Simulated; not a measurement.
**Property card for TiRu**

All numbers below come from an electronic-structure code, DFT r2SCAN, scalar-relativistic, plane waves, PAW.

Plane waves to 500 eV, a k mesh through Γ of 14×14×14 on the computed 2-atom cell and Gaussian smearing (0.10 eV); no spin polarisation.

The structure is relaxed at this level of theory with its symmetry kept. Whether it is the stable form of this composition wasn't checked.

```
CELL_PARAMETERS angstrom
3.06614 0.00000 0.00000
0.00000 3.06614 0.00000
0.00000 0.00000 3.06614
ATOMIC_POSITIONS crystal
Ti 0.50000 0.50000 0.50000
Ru 0.00000 0.00000 0.00000
```

| Property | Result |
| --- | --- |
| Space group | Pm-3m (No. 221) |
| Volume per atom | 14.41 Å³ |
| Formation energy from the elements' standard states (uncorrected) | -0.846 eV/atom |
| Generalised Kohn–Sham band gap | none (metal) |
| Density of states at the Fermi level | 0.45 states/eV per cell |
| Löwdin character within 0.5 eV of the Fermi level | Ti 3d 55 %, Ru 4d 24 %, unprojected 12 % |
| Bulk modulus | 229 GPa |
| Its pressure derivative | 4.4 |
| Bader charges (e) | Ti (1 in the cell) 1.45, Ru (1 in the cell) -1.45 |

Cost: 8 of the runs behind this (inputs of 2 atoms) took 9.2 to 31 s of wall time each (median 12 s), on 1 to 4 threads of Arm Neoverse V1 (where recorded). Some hosts were shared, so the times are rough. The program was a development build.
